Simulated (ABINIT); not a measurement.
LaAs, 2 atoms in the cell. It takes space group Fm-3m (No. 225, cubic). The conventional cell has a = 6.151 Å, b = 6.151 Å, c = 6.151 Å, α = 90.00°, β = 90.00°, γ = 90.00°. Around La (site symmetry m-3m) lie 6 As at 3.08 Å. As (site symmetry m-3m) is surrounded by 6 La at 3.08 Å. 

```yaml
Program: ABINIT 10.8.3 (patched build)
Task: single point
Functional: PBE
Potentials_or_basis: JTH PAW PBE v2.0
Cutoff: 544 eV
k_mesh: 8 × 8 × 8
Occupations: fermi-dirac, width 0.05 eV
Spin: no spin polarisation
Fine-grid_cutoff: 1088.46 eV
Exchange_and_correlation_inside_the_PAW_spheres: full angular mesh (pawxcdev 0, this build's default; the released program takes 1)
```

Potentials or basis: JTH PAW PBE v2.0.

Run with:

```console
$ abinit run.abi > log 2>&1
```

Hardware: 1 thread of Arm Neoverse V1, with other jobs on the host.

Task: Estimate the wall time of this run.

Result: It took 48 s on 1 thread of Arm Neoverse V1, with other jobs on the host, peak memory 0.15 GiB. Counts: scf iterations 14, mpi ranks 1, k points 29, bands 20, plane waves 1700.
